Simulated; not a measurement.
**LuF3**

Level of theory: DFT, r²SCAN, scalar-relativistic, no spin polarisation; plane waves to 500 eV with PAW datasets, Γ-centred 8×8×6 mesh, 0.05 eV Gaussian smearing; PAW files: the program's generated set soft_2.

```
CELL_PARAMETERS angstrom
3.86769 0.00000 0.00000
-1.93384 3.34951 0.00000
0.00000 0.00000 4.26888
ATOMIC_POSITIONS crystal
F 0.33333 0.66667 0.60921
F 0.66667 0.33333 0.39079
F 0.00000 0.00000 0.00000
Lu 0.00000 0.00000 0.50000
```

The chain of runs began from a structure of the Materials Project database, expanded in volume; all values here are this work's own. Such entries can be computed or ordered models and not known phases.

The cell is relaxed to zero pressure at this level.

Elastic constants come from the stress of slightly strained cells with relaxed atoms, in GPa, Voigt order xx, yy, zz, yz, xz, xy in the Cartesian frame of the vectors above.

```
178.1  54.3  21.1  17.4   0.0   0.0
 54.3 178.1  21.1 -17.4   0.0   0.0
 21.1  21.1 322.8   0.0   0.0   0.0
 17.4 -17.4   0.0  25.2   0.0   0.0
  0.0   0.0   0.0   0.0  25.2  17.4
  0.0   0.0   0.0   0.0  17.4  61.9
```

Q: Work out the Voigt, Reuss and Hill moduli.

A: Voigt: K = (C11 + C22 + C33 + 2(C12 + C13 + C23))/9 = 97 GPa, G = (C11 + C22 + C33 − C12 − C13 − C23 + 3(C44 + C55 + C66))/15 = 61 GPa. Reuss, from the compliances S = C⁻¹: K = 93 GPa, G = 34 GPa. Hill means: K = 95 GPa, G = 48 GPa.

Q: And Young's modulus, Poisson's ratio, Pugh's ratio and the anisotropy?

A: E = 9KG/(3K + G) = 123 GPa, ν = (3K − 2G)/(6K + 2G) = 0.29, K/G = 1.99 (over the 1.75 that Pugh's rule, made for metals, takes as the line between brittle and ductile), universal anisotropy index 5G_V/G_R + K_V/K_R − 6 = 4.0. The eigenvalues of C are 18.3, 19.4, 69, 130, 223, 332 GPa, all positive.

Q: What sound velocities and Debye temperature follow for a polycrystal?

A: With a density of 6.965 g/cm³ (mean mass 58.0 u, 13.83 Å³/atom), K = 95.2 and G = 47.7 GPa from the unrounded constants, v_l = √((K + 4G/3)/ρ) = 4770 m/s and v_t = √(G/ρ) = 2620 m/s. The mean [(1/v_l³ + 2/v_t³)/3]^(−1/3) is 2920 m/s, and θ_D = (ħ/k_B)(6π²/V)^(1/3) v_m ≈ 360 K, with V the volume an atom. This is the low-temperature, elastic estimate.

The equation of state, an independent route, gives B0 = 94 GPa; its match is the Reuss value, 93 GPa, which holds for uniform pressure.

Run time: 2.2 min on 2 threads of Intel(R) Xeon(R) 6975P-C (Granite Rapids) (shared host), peak memory 0.63 GiB.

 Scalar-relativistic only: spin–orbit splittings of the heavy atoms' levels are missing.
